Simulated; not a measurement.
How much do the gradients of H7BrO3 depend on the method?

Cell: a Materials Project structure (computed, not necessarily an observed phase), taken as it stands.

Space group Cc (No. 9); a = 11.9151, b = 5.9881, c = 6.3058 Å, β = 93.29°.

```
site  Wyckoff  site symmetry       x       y       z
  H1       4a              1  0.3495  0.8885  0.4747
  H2       4a              1  0.8447  0.1278  0.5140
  H5       4a              1  0.4903  0.8039  0.7241
  H6       4a              1  0.6064  0.9046  0.8281
  H7       4a              1  0.6014  0.6635  0.2652
  H8       4a              1  0.5239  0.7372  0.0401
  H9       4a              1  0.4675  0.7018  0.2898
  Br       4a              1  0.7439  0.7575  0.4698
 O17       4a              1  0.3967  0.7532  0.4894
 O19       4a              1  0.5287  0.8636  0.8563
 O20       4a              1  0.5251  0.6431  0.1873
```

One atom of each set is listed; the run and its k-mesh use a cell of 22 atoms with edges of 6.67, 6.67, 6.31 Å.

First run. The numbers come from a DFT calculation (PBE, plane waves and PAW, scalar-relativistic, 420 eV cutoff, Γ-centred 4×4×4 k-points, Fermi–Dirac smearing 0.02 eV).

```
site  V_zz (10²¹ V/m²)     η
  H1              3.50  0.11
  H2              3.42  0.12
  H5              3.12  0.13
  H6              3.69  0.11
  H7              2.58  0.13
  H8              1.01  0.30
  H9              2.01  0.13
  Br             -8.99  0.42
 O17            -13.05  0.82
 O19            -14.14  0.74
 O20            -12.24  0.25
```

Second run. The same atoms and settings, except that the functional is r2SCAN and the cutoff is 500 eV.

Q: What does the second run give?

A: 

```json
{"site": "H1", "V_zz": "3.42", "η": "0.11", "change of V_zz": "-0.08"}
{"site": "H2", "V_zz": "3.34", "η": "0.13", "change of V_zz": "-0.08"}
{"site": "H5", "V_zz": "3.02", "η": "0.14", "change of V_zz": "-0.10"}
{"site": "H6", "V_zz": "3.60", "η": "0.11", "change of V_zz": "-0.09"}
{"site": "H7", "V_zz": "2.48", "η": "0.14", "change of V_zz": "-0.10"}
{"site": "H8", "V_zz": "0.90", "η": "0.34", "change of V_zz": "-0.11"}
{"site": "H9", "V_zz": "1.90", "η": "0.14", "change of V_zz": "-0.11"}
{"site": "Br", "V_zz": "-8.07", "η": "0.50", "change of V_zz": "+0.92"}
{"site": "O17", "V_zz": "-13.54", "η": "0.81", "change of V_zz": "-0.49"}
{"site": "O19", "V_zz": "-14.47", "η": "0.74", "change of V_zz": "-0.33"}
{"site": "O20", "V_zz": "-12.48", "η": "0.26", "change of V_zz": "-0.24"}
```

The largest change of V_zz is on Br, from -8.99 to -8.07. In per cent, |V_zz| changes by -11 to -2 on H, -10 on Br, +2 to +4 on O (all sites that start above 0.5).

The lattice is static: at room temperature water may turn and average the couplings of its hydrogen.
For the second run: The largest force is 0.6 eV/Å, so the atoms aren't at the calculated equilibrium and relaxing them would move these values.

Of two timed runs behind this (inputs of 22 atoms), the shorter took 32 s of wall time and the longer 71 s, on one thread of Arm Neoverse V2. Launch command: `dft run input.yaml --threads 1 --pin off --max-ram 2560MiB --backend cpu --events-out ev --progress --plain --runs-dir out`. The hosts were shared with other jobs. The program was a development build.
